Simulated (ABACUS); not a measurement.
# AlN (P6_3mc) in ABACUS: further runs

Aim: see how the results for AlN move with the level of theory and the settings. Levels: LDA, r2SCAN. Tasks: single point.

Everything below comes from runs of ABACUS 3.10.1. Logs are shortened: lines on timing, memory, paths and dates and some standing lists are left out, and cuts for length are marked.

**What was measured.**

From “Self-assembly of well-separated AlN nanowires directly on sputtered metallic TiN films”, 2019, arxiv:1910.07391, for a bulk crystal of AlN at 10 K: band gap 6.034 eV (an exciton energy, a little under the gap).

The results are compared with them further down.

## (1) Starting point

The structure is hexagonal, space group P6_3mc (No. 186). The conventional cell has a = 3.113 Å, b = 3.113 Å, c = 4.981 Å, α = 90.00°, β = 90.00°, γ = 120.00°. Al (site symmetry 3m) is surrounded by 4 N at 1.89 Å. N (site symmetry 3m) has 4 Al at 1.89 Å as nearest neighbours.

## (2) Single point, LDA

run_abacus.py

```python
"""ABACUS run from a structure file: ASE reads it, the script writes STRU, KPT and INPUT."""
import re
import subprocess
from ase.io import read
from ase.units import Bohr

atoms = read("AlN.xyz")
atoms = atoms[(-atoms.numbers).argsort(kind="stable")]  # ABACUS lists atoms element by element
pseudo = {'Al': 'Al.upf', 'N': 'N.upf'}
orbital = {}
magmoms = None
kmesh = [8, 8, 5]
params = {
    'suffix': 'AlN',
    'calculation': 'scf',
    'basis_type': 'pw',
    'pseudo_dir': './',
    'symmetry': 1,
    'dft_functional': 'pz',
    'ecutwfc': 84,
    'pseudo_rcut': 10,
    'nspin': 1,
    'nbands': 18,
    'ks_solver': 'dav',
    'smearing_method': 'fd',
    'smearing_sigma': 0.00367493,
    'scf_thr': 1e-08,
    'scf_nmax': 100,
    'mixing_type': 'broyden',
    'mixing_beta': 0.7,
    'cal_force': 1,
    'cal_stress': 1,
    'out_chg': 1,
    'kpar': 4,
}

symbols = atoms.get_chemical_symbols()
elements = list(dict.fromkeys(symbols))
lines = ["ATOMIC_SPECIES"] + [f"{e} {atoms.get_masses()[symbols.index(e)]:.4f} {pseudo[e]}" for e in elements]
if orbital:
    lines += ["", "NUMERICAL_ORBITAL"] + [orbital[e] for e in elements]
lines += ["", "LATTICE_CONSTANT", f"{1 / Bohr:.10f}", "", "LATTICE_VECTORS"]
lines += [" ".join(f"{x:.10f}" for x in v) for v in atoms.cell]
lines += ["", "ATOMIC_POSITIONS", "Direct"]
for e in elements:
    lines += ["", e, "0.0", str(symbols.count(e))]
    for i, p in enumerate(atoms.get_scaled_positions(wrap=False)):
        if symbols[i] == e:
            mag = "" if magmoms is None else " mag " + " ".join(str(x) for x in (magmoms[i] if isinstance(magmoms[i], list) else [magmoms[i]]))
            lines.append(" ".join(f"{x:.10f}" for x in p) + " 1 1 1" + mag)
open("STRU", "w").write("\n".join(lines) + "\n")
open("KPT", "w").write("K_POINTS\n0\nGamma\n%d %d %d 0 0 0\n" % tuple(kmesh))
open("INPUT", "w").write("INPUT_PARAMETERS\n" + "".join(f"{k:<20s}{v}\n" for k, v in params.items()))

done = subprocess.run(['mpirun', '-np', '4', 'abacus'])
if done.returncode:
    raise SystemExit(done.returncode)
log = open("OUT.AlN/running_scf.log").read()
print("final energy (eV):", re.findall(r"FINAL_ETOT_IS (\S+)", log))
```

AlN.xyz

```xyz
4
Lattice="3.1130000000 0.0000000000 0.0000000000 -1.5565000000 2.6959370820 0.0000000000 0.0000000000 0.0000000000 4.9810000000" Properties=species:S:1:pos:R:3 pbc="T T T"
Al     1.5565000002      0.8986456939      2.4905000000
Al    -0.0000000002      1.7972913881      0.0000000000
N      1.5565000002      0.8986456939      4.3832800000
N     -0.0000000002      1.7972913881      1.8927800000
```

Potentials or basis: PseudoDojo NC SR 0.4.1 LDA stringent, plane waves.

The run is started by

```
$ OMP_NUM_THREADS=1 python run_abacus.py > log
```

running log:

```text
ABACUS v3.10.1

               Atomic-orbital Based Ab-initio Computation at UStc

 ------------------------------------------------------------------------------------

 READING GENERAL INFORMATION
                           global_out_dir = OUT.AlN/
                           global_in_card = INPUT
                               pseudo_dir = ./
                              orbital_dir =
                                    DSIZE = 4
                                    GSIZE = 1

 READING UNITCELL INFORMATION
                                    ntype = 2
                  lattice constant (Bohr) = 1.88973
              lattice constant (Angstrom) = 1

 READING ATOM TYPE 1
                               atom label = Al
                      L=0, number of zeta = 1
                      L=1, number of zeta = 1
                      L=2, number of zeta = 1
             number of atom for this type = 2

 READING ATOM TYPE 2
                               atom label = N
                      L=0, number of zeta = 1
                      L=1, number of zeta = 1
                      L=2, number of zeta = 1
             number of atom for this type = 2

                        TOTAL ATOM NUMBER = 4
DIRECT COORDINATES
    atom                   x                   y                   z     mag                  vx                  vy                  vz
taud_Al1            0.6666666667        0.3333333333        0.5000000000  0.0000        0.0000000000        0.0000000000        0.0000000000
taud_Al2            0.3333333333        0.6666666667        0.0000000000  0.0000        0.0000000000        0.0000000000        0.0000000000
taud_N1            0.6666666667        0.3333333333        0.8800000000  0.0000        0.0000000000        0.0000000000        0.0000000000
taud_N2            0.3333333333        0.6666666667        0.3800000000  0.0000        0.0000000000        0.0000000000        0.0000000000

                          Volume (Bohr^3) = 282.099
                             Volume (A^3) = 41.8028

 Lattice vectors: (Cartesian coordinate: in unit of a_0)
               +3.113                  +0                  +0
              -1.5565            +2.69594                  +0
                   +0                  +0              +4.981
 Reciprocal vectors: (Cartesian coordinate: in unit of 2 pi/a_0)
            +0.321234           +0.185464                  -0
                   -0           +0.370929                  -0
                   +0                  -0           +0.200763
 The esolver type has been set to : ksdft_pw

                PAO radial cut off (Bohr) = 10

 Read in pseudopotential file is Al.upf
                     pseudopotential type = NC
          exchange-correlation functional = SLAPWNOGXNOGC
                 nonlocal core correction = 1
                        valence electrons = 3
                                     lmax = 2
                           number of zeta = 2
                     number of projectors = 6
                           L of projector = 0
                           L of projector = 0
                           L of projector = 1
                           L of projector = 1
                           L of projector = 2
                           L of projector = 2
 XC functional updated to : pz
          exchange-correlation functional = PZ
                PAO radial cut off (Bohr) = 10

 Read in pseudopotential file is N.upf
                     pseudopotential type = NC
          exchange-correlation functional = SLAPWNOGXNOGC
                 nonlocal core correction = 1
                        valence electrons = 5
                                     lmax = 1
                           number of zeta = 2
                     number of projectors = 4
                           L of projector = 0
                           L of projector = 0
                           L of projector = 1
                           L of projector = 1
 XC functional updated to : pz
          exchange-correlation functional = PZ
     initial pseudo atomic orbital number = 16

 SETUP THE ELECTRONS NUMBER
            electron number of element Al = 3
      total electron number of element Al = 6
             electron number of element N = 5
       total electron number of element N = 10
            AUTOSET number of electrons:  = 16
                           occupied bands = 8
                                   NBANDS = 18
                                   NLOCAL = 36

 SETUP THE PLANE WAVE BASIS
 energy cutoff for charge/potential (unit:Ry) = 336
            fft grid for charge/potential = [ 36, 36, 60 ]
                        fft grid division = [ 1, 1, 1 ]
        big fft grid for charge/potential = [ 36, 36, 60 ]
                                     nbxx = 77760
                                     nrxx = 77760

 SETUP PLANE WAVES FOR CHARGE/POTENTIAL
[... 56 lines left out ...]
                                       C3 = 2
                                       C4 = 0
                                       C6 = 2
                                       S1 = 6
                                       S3 = 0
                                       S4 = 0
                                       S6 = 0
               POINT GROUP IN SPACE GROUP = C_6v

 SETUP K-POINTS
                                    nspin = 1
                   Input type of k points = Monkhorst-Pack(Gamma)
                                   nkstot = 320
                       right hand lattice = 1
(for reciprocal lattice: )
                             BRAVAIS TYPE = 4
                     BRAVAIS LATTICE NAME = 04. Hexagonal cell
                                    ibrav = 4
                       right hand lattice = 1
(for k-lattice: )
                             BRAVAIS TYPE = 4
                     BRAVAIS LATTICE NAME = 04. Hexagonal cell
                                    ibrav = 4
                       right hand lattice = 1
                        ROTATION MATRICES = 24
                               nkstot_ibz = 30
K-POINTS REDUCTION ACCORDING TO SYMMETRY
     IBZ    DIRECT_X    DIRECT_Y    DIRECT_Z  WEIGHT  ibz2bz
       1  0.00000000  0.00000000  0.00000000  0.0031       0
       2 -0.12500000  0.12500000  0.00000000  0.0187       1
       3 -0.25000000  0.25000000  0.00000000  0.0187       2
       4 -0.37500000  0.37500000  0.00000000  0.0187       3
       5  0.50000000  0.50000000  0.00000000  0.0094       4
       6 -0.12500000  0.25000000  0.00000000  0.0187       9
[... 22 lines left out ...]
      29  0.50000000  0.25000000  0.40000000  0.0375     146
      30  0.37500000  0.37500000  0.40000000  0.0375     147

                               nkstot now = 30
[... K-POINTS DIRECT COORDINATES: 30 rows ...]

           k-point number in this process = 8
       minimum distributed K point number = 7
[... stars of the k points ...]

[... K-POINTS CARTESIAN COORDINATES: 8 rows ...]

[... K-POINTS DIRECT COORDINATES: 8 rows ...]

 SETUP PLANE WAVES FOR WAVE FUNCTIONS
     energy cutoff for wavefunc (unit:Ry) = 84
              fft grid for wave functions = [ 36, 36, 60 ]
                    number of plane waves = 5155
                         number of sticks = 253

 PARALLEL PW FOR WAVE FUNCTIONS
     PROC   COLUMNS(POT)             PW
        1            253           5155
 --------------- sum -------------------
        1            253           5155

 SETUP NONLOCAL PSEUDOPOTENTIALS IN PLANE WAVE BASIS
 Al non-local projectors:
 projector 1 L=0
 projector 2 L=0
 projector 3 L=1
 projector 4 L=1
 projector 5 L=2
 projector 6 L=2
 N non-local projectors:
 projector 1 L=0
 projector 2 L=0
 projector 3 L=1
 projector 4 L=1
      TOTAL NUMBER OF NONLOCAL PROJECTORS = 52

 Init Non-Local PseudoPotential table :
 Init Non-Local-Pseudopotential done.

                                     npwx = 3693

 Make real space PAO into reciprocal space.
       max mesh points in Pseudopotential = 1001
     dq(describe PAO in reciprocal space) = 0.01
                                    max q = 1104

 number of pseudo atomic orbitals for Al is 2
WARNING: norm of atomic wavefunction # 1 of atomic type Al is 0.99999, renormalized
WARNING: norm of atomic wavefunction # 2 of atomic type Al is 0.998923, renormalized

 number of pseudo atomic orbitals for N is 2
WARNING: norm of atomic wavefunction # 2 of atomic type N is 0.999999, renormalized

 -------------------------------------------
 SELF-CONSISTENT
 -------------------------------------------
                                 init_chg = atomic

 PW ALGORITHM --------------- ION=   1  ELEC=   1--------------------------------

 Density error is 1.17156425338
                          Error Threshold = 0.01
----------------------------------------------------------
     Energy           Rydberg                 eV
----------------------------------------------------------
 E_KohnSham     -50.9350847427       -693.0073806135
 E_Harris       -46.1960322252       -628.5292632542
 E_Fermi        0.5309105640         7.2234087988
----------------------------------------------------------
[... 75 lines left out ...]
 Density error is 8.90409912772e-09
                          Error Threshold = 1.34505733635e-09
----------------------------------------------------------
     Energy           Rydberg                 eV
----------------------------------------------------------
 E_KohnSham     -51.3737241425       -698.9753758184
 E_KS(sigma->0) -51.3737241425       -698.9753758184
 E_Harris       -51.3741140355       -698.9806805847
 E_band         1.8915532435         25.7359021817
 E_one_elec     -2.1293179226        -28.9708566008
 E_Hartree      11.2251141894        152.7255136759
 E_xc           -16.9830721525       -231.0665508191
 E_Ewald        -43.4864482568       -591.6634820745
 E_entropy(-TS) -0.0000000000        -0.0000000000
 E_descf        0.0000000000         0.0000000000
 E_exx          0.0000000000         0.0000000000
 E_Fermi        0.6294732551         8.5644230084
----------------------------------------------------------

 charge density convergence is achieved
 final etot is -698.97537582 eV
 EFERMI = 8.5644230084 eV

 STATE ENERGY(eV) AND OCCUPATIONS    NSPIN == 1
 1/8 kpoint (Cartesian) = 0.0000 0.0000 0.0000 (3693 pws)
       1       -8.19646     0.00625000
       2       -5.97173     0.00625000
       3       0.765635     0.00625000
       4        5.95555     0.00625000
       5        5.95555     0.00625000
       6        6.61439     0.00625000
[... 98 lines left out ...]
       5        4.33381      0.0375000
       6        5.56560      0.0375000
[... 10 lines left out ...]
      17        20.8187        0.00000
      18        21.3793        0.00000

[... levels at 2 further k points ...]

------------------------------------------------------------------------------------------
 TOTAL-FORCE (eV/Angstrom)
------------------------------------------------------------------------------------------
                       Al1         0.0000000000         0.0000000000        -0.1146768778
                       Al2         0.0000000000         0.0000000000        -0.1146768778
                        N1         0.0000000000         0.0000000000         0.1146768778
                        N2         0.0000000000         0.0000000000         0.1146768778
------------------------------------------------------------------------------------------

----------------------------------------------------------------
 TOTAL-STRESS (KBAR)
----------------------------------------------------------------
       -62.6098356549         0.0000000000         0.0000000000
         0.0000000000       -62.6098356540         0.0000000000
         0.0000000000         0.0000000000       -44.8286520421
----------------------------------------------------------------
 TOTAL-PRESSURE: -56.682774 KBAR

 --------------------------------------------
 !FINAL_ETOT_IS -698.9753758184007211 eV
 --------------------------------------------
```

It took 13 s on 4 MPI ranks of Intel Xeon Platinum 8259CL at 2.50GHz (Skylake/Cascade Lake), shared host; peak memory 0.4 GiB.

What came out:

| Item | Value |
| --- | --- |
| Free energy | -698.9754 eV |
| Pressure | -5.7 GPa |
| Largest force | 0.115 eV/Å |
| Band gap on the k mesh | 4.25 eV, direct |

Forces on the atoms (eV/Å):
```
Al   0.000  0.000 -0.115
Al   0.000  0.000 -0.115
N    0.000  0.000  0.115
N    0.000  0.000  0.115
```

Levels at points of the mesh, in eV from the valence-band top:
| k point | band 5 | band 6 | band 7 | band 8 | band 9 | band 10 |
| --- | --- | --- | --- | --- | --- | --- |
| (0.00, 0.00, 0.00) | -0.84 | -0.18 | -0.18 | 0.00 | 4.25 | 6.56 |
| (0.50, 0.50, 0.00) | -3.36 | -2.08 | -1.79 | -0.66 | 5.69 | 5.72 |

## (3) Single point, r2SCAN

INPUT

```
INPUT_PARAMETERS
suffix              AlN
calculation         scf
basis_type          lcao
pseudo_dir          ./
orbital_dir         ./
symmetry            1
dft_functional      MGGA_X_R2SCAN+MGGA_C_R2SCAN
ecutwfc             100
pseudo_rcut         10
nspin               1
nbands              18
ks_solver           genelpa
smearing_method     fd
smearing_sigma      0.00367493
scf_thr             1e-07
scf_nmax            100
mixing_type         broyden
mixing_beta         0.7
cal_force           1
cal_stress          1
mixing_tau          1
out_mul             1
out_chg             1
```

STRU

```
ATOMIC_SPECIES
Al 26.9815 Al.upf
N 14.0070 N.upf

NUMERICAL_ORBITAL
Al_confined-atom_8au_2s2p1d.orb
N_confined-atom_6au_2s2p1d.orb

LATTICE_CONSTANT
1.8897261246

LATTICE_VECTORS
3.1130000000 0.0000000000 0.0000000000
-1.5565000000 2.6959370820 0.0000000000
0.0000000000 0.0000000000 4.9810000000

ATOMIC_POSITIONS
Direct

Al
0.0
2
0.6666666667 0.3333333333 0.5000000000 1 1 1
0.3333333333 0.6666666667 0.0000000000 1 1 1

N
0.0
2
0.6666666667 0.3333333333 0.8800000000 1 1 1
0.3333333333 0.6666666667 0.3800000000 1 1 1
```

KPT

```
K_POINTS
0
Gamma
7 7 4 0 0 0
```

Potentials or basis: unnamed-code NC PBE, DZP LCAO (the cutoffs set its grid).

The run is started by

```
$ OMP_NUM_THREADS=1 mpirun -np 4 abacus > log
```

Run time: 15 s. Hardware: 4 MPI ranks of AMD EPYC 9R45 (Zen 5), shared host; peak memory 0.44 GiB.

It converged, with:

```yaml
Free_energy: -952.5933 eV
Pressure: -83.4 GPa
Largest_force: 0.126 eV/Å
Band_gap_on_the_k_mesh: 4.89 eV, direct
Mulliken_charges: Al +0.78, +0.76; N -0.77 e
```

Forces on the atoms (eV/Å):
```
Al   0.000  0.000 -0.126
Al   0.000  0.000 -0.126
N    0.000  0.000  0.126
N    0.000  0.000  0.126
```

Stress tensor (GPa, compression positive):
```
-84.25   0.00   0.00
  0.00 -84.25   0.00
  0.00   0.00 -81.71
```

Levels at points of the mesh, in eV from the valence-band top:
```csv
k point,band 5,band 6,band 7,band 8,band 9,band 10,band 11,band 12
"(0.00, 0.00, 0.00)",-0.99,-0.28,-0.28,0.00,4.89,7.13,11.56,11.56
"(0.00, 0.00, 0.50)",-0.65,-0.65,-0.65,-0.65,7.17,7.17,11.12,11.12
```

Caveat: the atomic orbitals were generated for these runs and aren't a published set; a meta-GGA on potentials with a model core is unreliable; Mulliken charges move with the basis; the pressure on the cell as given is tens of GPa; the potentials were made for another functional, which shifts forces and pressure; the basis of atomic orbitals isn't converged, which shifts pressures, moduli and gaps. r2SCAN opens gaps a little over a GGA but as a rule still falls short of measured ones.

## (4) Against experiment

Step 2. Measured gap of AlN: 6.034 eV (an exciton energy, a little under the gap; 10 K; quoted in “Self-assembly of well-separated AlN nanowires directly on sputtered metallic TiN films”, 2019, arxiv:1910.07391). This calculation gives 4.25 eV (-1.78 eV). 2 values of this kind are on record (6.034 to 6.0343 eV); this one was drawn at random. The value is that of LDA, without temperature or zero-point motion. Semilocal functionals fall short of measured gaps as a rule.
